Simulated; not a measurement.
Crystal: CrBr2.

```
Br Cr
1.0
     3.74467   -1.83106    0.00000
     3.74467    1.83106    0.00000
    -0.72685    0.00000    6.46595
Br Cr
2 1
Direct
  0.35423 0.35423 0.76677
  0.64577 0.64577 0.23323
  0.00000 0.00000 0.00000
```

The cell is a database's computed one.

| Quantity | Value |
| --- | --- |
| Program | unnamed code |
| Task | single point |
| Functional | PBEsol |
| Potentials or basis | built-in PAW |
| Cutoff | 420 eV (not typed: the program's choice for these potentials) |
| k mesh | 8 × 8 × 4 |
| Occupations | fermi-dirac, width 0.05 eV |
| Spin | collinear spin, ferromagnetic start |
| Starting moments | [0.0, 0.0, 3.0] μB |

On this cell: pressure -2.4 GPa; largest force 0.395 eV/Å; net moment 4.00 μB per cell; site moments Br -0.02; Cr +3.50 μB; band gap on the k mesh 0.40 eV, indirect (least direct gap 0.61 eV).

The same run follows on a disturbed copy (atoms moved at random, drawn with an rms of 0.05 Å):

```
Br Cr
1.0
     3.74467   -1.83106    0.00000
     3.74467    1.83106    0.00000
    -0.72685    0.00000    6.46595
Br Cr
2 1
Direct
  0.34739 0.34846 0.76629
  0.66592 0.64350 0.23111
  0.00809 0.98737 0.99703
```

What changes?

The energy moves by +6.4 meV/atom; pressure -2.8 GPa; largest force 0.593 eV/Å; net moment 4.00 μB per cell; site moments Br -0.02; Cr +3.49 μB; band gap on the k mesh 0.35 eV, indirect (least direct gap 0.51 eV).

Forces on the atoms (eV/Å):
```
Br   0.155 -0.148  0.381
Br  -0.248  0.018 -0.539
Cr   0.093  0.130  0.158
```

Stress tensor (GPa, compression positive):
```
-2.27  0.21 -1.10
 0.21 -3.43  0.44
-1.10  0.44 -2.55
```

Caveats: the PAW data sets come from PBE, with cores solved anew for the run's functional, which leaves a small shift of forces and pressure; this functional lacks dispersion, which binds the layers, so the pressure and a relaxed spacing across them are unreliable (some runs).

A k mesh can miss the band edges.

Cost: of two timed runs behind this (PBEsol single point; inputs of 3 atoms), the shorter took 19 s of wall time and the longer 45 s, on one thread of Intel Xeon at 2.3 GHz. Launch command: `dft run input.yaml --threads 1 --pin off --max-ram 3584MiB --backend cpu --events-out ev --progress --plain --runs-dir out`. The hosts were shared, and the program was a development build.
